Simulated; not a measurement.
Cs3CdBr5: do the settings matter for the field gradients?

Cell: a computed structure from the Materials Project (it need not be an observed phase), taken as it stands.

```cif
data_Cs3CdBr5
_symmetry_space_group_name_H-M 'I4/mcm'
_symmetry_Int_Tables_number 140
_cell_length_a 9.6581
_cell_length_b 9.6581
_cell_length_c 15.9712
_cell_angle_alpha 90.000
_cell_angle_beta 90.000
_cell_angle_gamma 90.000
loop_
_atom_site_label
_atom_site_type_symbol
_atom_site_symmetry_multiplicity
_atom_site_Wyckoff_symbol
_atom_site_fract_x
_atom_site_fract_y
_atom_site_fract_z
Cs1 Cs 8 h 0.6571 0.1571 0.0000
Cs5 Cs 4 a 0.0000 0.0000 0.7500
Cd Cd 4 b 0.5000 0.0000 0.2500
Br9 Br 16 l 0.1509 0.6509 0.1505
Br17 Br 4 c 0.0000 0.0000 0.0000
```

One atom of each set is listed; the run and its k-mesh use a cell of 18 atoms with edges of 10.51, 10.51, 10.51 Å.

Reference run. All values are calculated (DFT, PBE, plane waves and PAW, scalar-relativistic, 420 eV cutoff, Γ-centred 4×4×4 k-points, Fermi–Dirac smearing 0.02 eV), not measured.

Q: The input is changed as follows: `total_charge`: not typed → 6; `scf.max_iter`: not typed → 80. What happens to V_zz (10²¹ V/m²) and η?

A: 

```csv
site,V_zz reference,η reference,V_zz changed,η changed
Cs1,-6.06,0.15,1.55,0.88
Cs5,-2.18,0.00,0.048,0.00
Cd,-1.97,0.00,-1.47,0.00
Br9,23.2,0.00,15.60,0.35
Br17,0.56,0.00,2.90,0.00
```

The largest change of V_zz along a kept axis is on Br9, from 23.2 to 15.60. In per cent, |V_zz| changes by -33 on Br (all sites that start above 2, bar those whose gradient vanishes or changes sign or whose main axis turns by over 40°). Where |V_zz| stays above 0.1 and the axes keep their order, η moves most on Br9, from 0.00 to 0.35. V_zz changes sign on Cs5 (same axis). On Cs1 the largest principal value lies along another axis in the second run, so the two V_zz can't be compared directly. The changed cell holds a charge of +6 on a uniform background, so it isn't the neutral crystal. The gap no longer holds the Fermi energy in the changed run, so its gradients also hang on the k-mesh and the smearing. SCF iterations: 7 and 28. The changed input holds a charge that the system can't hold, so its numbers aren't properties of the crystal.

On the reference run: Without spin–orbit coupling (the program notes it for Cd and Cs) the gradients can shift by some per cent, and by up to a factor of two, as the program warns.

Of two timed runs behind this (inputs of 18 atoms), the shorter needed 94 s of wall time and the longer 3.1 min, on 2 threads of Arm Neoverse N1. Launch command: `dft run input.yaml --threads 2 --pin off --max-ram 5120MiB --backend cpu --events-out ev --progress --plain --runs-dir out`. The hosts were shared, and the program was a development build.
